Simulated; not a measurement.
# Could MgAl₂C₂ exist in this structure?

Plane-wave DFT with scalar-relativistic PAW potentials. The crystal relaxes under PBE to P-3m1 with a = 3.392 Å, c = 5.825 Å, 11.60 Å³/atom. No spin polarisation.

```
CELL_PARAMETERS angstrom
3.39151 0.00000 0.00000
-1.69576 2.93713 0.00000
0.00000 0.00000 5.82473
ATOMIC_POSITIONS crystal
Mg 0.00000 0.00000 0.00000
Al 0.33333 0.66667 0.35010
Al 0.66667 0.33333 0.64990
C 0.33333 0.66667 0.72982
C 0.66667 0.33333 0.27018
```

Problem. Test it against the elements, against displacements at the zone centre and against strain.

Solution.
- Energy over the elements: -0.060 eV/atom (PBE, standard states in the same functional, gases uncorrected)
- Optical modes at Γ: all 12 real, 220 to 648 cm⁻¹ (PBEsol, without the LO-TO term)
- Least eigenvalue of the elastic tensor: 50 GPa (PBEsol)

It passes all three tests. So it is a local minimum against everything tried and bound against the elements. Modes at other wave vectors, other structures and decomposition into other compounds weren't tested here. The modes and the tensor belong to cells relaxed at their own level (11.39 Å³/atom for the tensor), not to the cell shown.

Cost: 9 timed runs behind this took 0.39 s to 5.5 min of wall time each (median 2.5 s), on 1 to 4 threads of Arm Neoverse V1 (where recorded). Of these: PBE cell relaxation (5 atoms), 6 s on 4 threads; PBEsol phonon run, 5.5 min on one thread. Each time covers all that its run computed. Some hosts were shared, so the times are rough. The program was a development build.
